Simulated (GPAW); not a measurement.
The system is YIn5Rh.

```xyz
7
Lattice="4.6378 0.0000 0.0000 0.0000 4.6378 0.0000 0.0000 0.0000 7.4429" Properties=species:S:1:pos:R:3 pbc="T T T"
In    2.3189    2.3189    0.0000
In    2.3189    0.0000    5.1994
In    0.0000    2.3189    5.1994
In    2.3189    0.0000    2.2435
In    0.0000    2.3189    2.2435
Rh    0.0000    0.0000    3.7215
Y     0.0000    0.0000    0.0000
```

The cell is a database's computed one.

| Property | Result |
| --- | --- |
| Program | GPAW 26.7.0 |
| Task | relaxation of cell and atoms |
| Functional | PBE |
| Dispersion | D3(BJ) |
| Potentials or basis | GPAW PAW data sets (gpaw-data 1.2.1) |
| Cutoff | 600 eV |
| Basis | pw |
| k mesh | 4 × 4 × 3 |
| Occupations | fermi-dirac, width 0.05 eV |
| Spin | no spin polarisation |

At the start: pressure -1.3 GPa; volume 22.87 Å³/atom.

Q: Where does the relaxation end?

A: Over 5 steps the energy falls by 2.9 meV/atom and the volume is 22.40 Å³/atom (-2.0 %); space group P4/mmm (No. 123, to 0.05 Å).

The path:
| step | energy change (eV) | largest force (eV/Å) | pressure (GPa) | volume (Å³) |
| --- | --- | --- | --- | --- |
| 1 | 0.0000 | 0.1831 | -1.34 | 160.09 |
| 2 | -0.0032 | 0.1581 | -1.28 | 159.91 |
| 3 | -0.0176 | 0.0672 | -0.62 | 158.00 |
| 4 | -0.0181 | 0.0653 | -0.54 | 157.84 |
| 5 | -0.0204 | 0.0087 | 0.00 | 156.83 |

Final structure:
```
In Rh Y
1.0
     4.60546    0.00000    0.00000
     0.00000    4.60546    0.00000
     0.00000    0.00000    7.39425
In Rh Y
5 1 1
Direct
  0.50000 0.50000 0.00000
  0.50000 0.00000 0.70165
  0.00000 0.50000 0.70165
  0.50000 0.00000 0.29835
  0.00000 0.50000 0.29835
  0.00000 0.00000 0.50000
  0.00000 0.00000 0.00000
```

Caveat: the k mesh is coarse; the real-space grid changes only in steps as the cell moves; pairwise dispersion overbinds metals, which lowers pressure and volume.

Timing: the PBE+D3(BJ) cell relaxation behind this (7 atoms in its input) took 5.7 min of wall time on one thread of Intel Xeon at 2.6 GHz (Ice Lake). The host was shared with other jobs.
